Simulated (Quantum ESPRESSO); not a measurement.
## NbC (Niobocarbide) in Quantum ESPRESSO: the effect of functional

NbC (Niobocarbide):

```
CELL_PARAMETERS angstrom
0.00000 2.23455 2.23455
2.23455 0.00000 2.23455
2.23455 2.23455 0.00000
ATOMIC_POSITIONS crystal
Nb 0.00000 0.00000 0.00000
C 0.50000 0.50000 0.50000
```

Alike in all runs:

```yaml
Program: Quantum ESPRESSO 7.5
Task: band structure
Potentials_or_basis: SG15 PBE 1.2
Cutoff: 1197 eV
Density_cutoff: 4789 eV
k_mesh: 10 × 10 × 10
Occupations: fermi-dirac, width 0.05 eV
Spin: no spin polarisation
```

```csv
functional,pressure (GPa)
LDA,-5.5
PBEsol,-3.0
RPBE,?
AM05,-4.3
optB88-vdW,4.7
EV93PW91,17.5
```

**Question.** What does the run with functional RPBE give?

**Answer.** Pressure 5.9 GPa.

Caveats: the potentials were made for another functional, which shifts forces and pressure; the potentials were made for a functional far from this one (some runs).

Runs at the PBE level aren't shown here.

Run times: 6 timed runs behind this (inputs of 2 atoms) took 36 s to 2.5 min of wall time each (median 38 s), on one thread of Arm Neoverse V2. The hosts were shared with other jobs.
